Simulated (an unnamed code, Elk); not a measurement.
Bands of ScAg

```yaml
crystal:
  lattice:
    - [3.42110, 0.00000, 0.00000]
    - [0.00000, 3.42110, 0.00000]
    - [0.00000, 0.00000, 3.42110]
  atoms:
    - { symbol: Sc, position: [0.50000, 0.50000, 0.50000] }
    - { symbol: Ag, position: [0.00000, 0.00000, 0.00000] }
```

Atoms are numbered in the order listed.

The cell is the one relaxed in the Materials Project (mp-11237), not relaxed further here; entries there can be hypothetical.

Computed with Elk 11.2.3 with local patches, DFT, PBE, all-electron APW+lo, Dirac cores, scalar-relativistic bands with second-variational spin-orbit coupling.

Settings: a Γ-centred 10×10×10 k mesh, Fermi–Dirac smearing of 0.0816 eV, R·Kmax = 8 on the mean sphere radius, lmax = 10, no spin polarisation; the unnamed code's LAPW agrees with Elk's plain run of this crystal in finding no gap (where the two part, Elk's levels and gaps are left out); second-variational spin–orbit splittings of p shells run somewhat low.

Points in fractions of the reciprocal vectors of this cell: Γ (0, 0, 0), X (0, 0.5, 0), M (0.5, 0.5, 0), R (0.5, 0.5, 0.5). The path joins them by straight lines in the order Γ–X–M–Γ–R–X–R–M; legs that retrace an earlier one aren't tabulated. Energies are in eV from the Fermi level.

Q: List the levels at M between -5 and 5 eV.

A: -4.99 (×2), -4.13 (×2), -1.78 (×2), -0.07 (×2), 0.07 (×2), 0.88 (×2), 2.26 (×2), 2.27 (×2), 3.10 (×2).

Q: List the levels at X between -5 and 5 eV.

A: -4.93 (×2), -4.79 (×2), -4.47 (×2), -3.20 (×2), -2.44 (×2), 0.09 (×2), 1.08 (×2), 1.13 (×2), 2.41 (×2), 3.44 (×2).

Q: List the levels at Γ between -5 and 5 eV.

A: -4.74 (×4), -4.46 (×2), 0.53 (×4), 2.63 (×4), 2.67 (×2).

Q: What is the band gap?

A: none: bands cross the Fermi level, a metal.

Wall time with 2 atoms in the input: unnamed code, 18 s, on one thread (processor not recorded). Time covers all that its run computed. The unnamed code was a development build.
